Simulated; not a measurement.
**CsCl: how the free axis answers a strain**

CsCl, Fm-3m, a = 6.898 Å. This isn't the usual stable structure of the compound. The program: PBEsol, PAW, 420 eV, Γ-centred 6×6×4 mesh on 4 atoms, Gaussian smearing 0.02 eV; no spin polarisation. Series: biaxial strain in the a-b plane, c and atoms relaxed; x is the strain in per cent. The axes a, b, c are those of the computed cell (4.878, 4.878, 6.898 Å), along [1 1 0], [-1 1 0], [0 0 1] of the cell named above. y is the change of c in per cent of 6.898 Å.

```tsv
x (%)	y (%)
-6.0	1.87
-4.0	1.23
-2.0	?
0.0	0.00
2.0	-0.61
4.0	-1.21
6.0	-1.68
```

Q: Fit y = c1 x + c2 x² to the other rows, say what c1 measures, and predict the missing y.

A: Least squares on the rows shown. y = −0.2991 x + 0.002280 x². With no stress along c, c1 = −2C12/C11 = -0.299. With a term in x³ added, the coefficient of x becomes -0.3121, 4 % more, which shows how far this figure hangs on the form. At x = -2.0 the fit asked for gives 0.61 %. The run gave 0.61 %, the same to the digits shown.

Run times: 14 of the runs behind this (inputs of 4 atoms) needed 6.9 to 36 s of wall time each (median 22 s), on one thread (processor not recorded). Of these: PBEsol single point, 6.9 s; PBEsol cell relaxation (6 runs), 23 to 36 s each. Each time covers all that its run computed. The program was a development build.
